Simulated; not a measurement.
# CdHgTe₂: do energies and stresses tell the same story?

These are results of an electronic-structure code, DFT PBEsol, scalar-relativistic, plane waves, PAW, not measurements.

Settings: cutoff 420 eV, Γ-centred mesh 12×12×12 on the computed 4-atom cell, Gaussian smearing of 0.10 eV; no spin polarisation.

Relaxed cell: R3m, a = 4.599 Å, b = 4.599 Å, c = 22.485 Å, α = 90.00°, β = 90.00°, γ = 120.00°, 4 atoms in the primitive cell. Whether it is the stable form of this composition wasn't checked.

Energies at zero smearing and pressures from the stress tensor, at volumes with shape and atoms relaxed:
```json
{"V (Å³/atom)": "32.263", "E − E(first) (meV/atom)": "0.00", "P (GPa)": "3.00"}
{"V (Å³/atom)": "33.292", "E − E(first) (meV/atom)": "-13.89", "P (GPa)": "1.37"}
{"V (Å³/atom)": "34.322", "E − E(first) (meV/atom)": "-18.16", "P (GPa)": "0.00"}
{"V (Å³/atom)": "35.352", "E − E(first) (meV/atom)": "-14.38", "P (GPa)": "-1.14"}
{"V (Å³/atom)": "36.381", "E − E(first) (meV/atom)": "-3.87", "P (GPa)": "-2.10"}
```

Problem. Check P = −dE/dV between neighbouring volumes, and get the bulk modulus from the pressures alone.

Solution. With 1 eV/Å³ = 160.2 GPa:
```tsv
middle V (Å³/atom)	−ΔE/ΔV (GPa)	mean P (GPa)
32.778	2.162	2.187
33.807	0.664	0.685
34.837	-0.589	-0.572
35.867	-1.635	-1.621
```

The two differ by 0.03 GPa at most. The mean of two end pressures misses the average over a step by about ΔV² P″/12, up to 0.02 GPa here; with that taken off 0.00 GPa remains. Around V = 34.322 Å³/atom, the two neighbours give B = −V ΔP/ΔV = 34.322 × 2.51 / 2.059 = 41.9 GPa, against B0 = 41.6 GPa from the Birch–Murnaghan fit of the energies.

Spin–orbit coupling is left out, which can shift energies with elements as heavy as these.

Wall times with 4 atoms in the input, where recorded: PBEsol fixed-volume relaxation (4 runs), 1.8 to 3.2 min each on one thread of Intel Xeon 6975P-C (Granite Rapids); PBEsol single point, 4.1 min on one thread of Intel Xeon 6975P-C (Granite Rapids); PBEsol cell relaxation, 10 min on one thread of Arm Neoverse V2. Launch command: `dft run input.yaml --threads 1 --pin off --max-ram 2560MiB --backend cpu --events-out ev --progress --plain --runs-dir out`. This isn't a like-for-like benchmark. The hosts were shared with other jobs. The program was a development build.
